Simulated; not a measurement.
# Two states of VPbO3

```
CELL_PARAMETERS angstrom
3.76103 0.00000 0.00000
0.00000 7.52206 0.00000
0.00000 0.00000 4.64120
ATOMIC_POSITIONS crystal
Pb 0.00000 0.00000 0.00000
Pb 0.00000 0.50000 0.00000
V 0.50000 0.25000 0.56740
V 0.50000 0.75000 0.56740
O 0.50000 0.25000 0.21020
O 0.50000 0.75000 0.21020
O 0.50000 0.00000 0.69150
O 0.50000 0.50000 0.69150
O 0.00000 0.25000 0.69150
O 0.00000 0.75000 0.69150
```

The numbers come from plane-wave PAW DFT: r2SCAN, with U = 7.27 eV and J = 0.55 eV on V d (all-electron-ortho-atomic projectors), 500 eV, 5×3×4 Γ-centred k points, tetrahedron occupations. Nothing was relaxed.

State A: V3 down, V4 down (collinear spin). State B: V3 up, V4 down (collinear spin).

Task: Compare the two self-consistent states.

Result: They are level within 1 meV an atom.

| state | free energy (meV/atom) | largest moment in a small sphere (μB) | net moment (μB/cell) | gap on mesh (eV) | pressure (GPa) | largest force (eV/Å) |
| --- | --- | --- | --- | --- | --- | --- |
| A | 0.6 | 0.79 | 2.00 | 1.67 | 6.9 | 0.59 |
| B | 0.0 | 0.78 | 0.00 | 2.00 | 6.9 | 0.60 |

Origin: a database entry at a rescaled volume. Caveats: empty levels are not fully converged; no spin-orbit coupling, which can shift this gap by tenths of an eV; forces and stress under tetrahedra may miss the slope of the energy; an odd or shifted mesh can miss the band edges, so this level's true gap may be smaller.

Run times: of two timed runs behind this (inputs of 10 atoms), the shorter needed 3.8 min of wall time and the longer 5.4 min, on 2 threads (processor not recorded). The program was a development build.
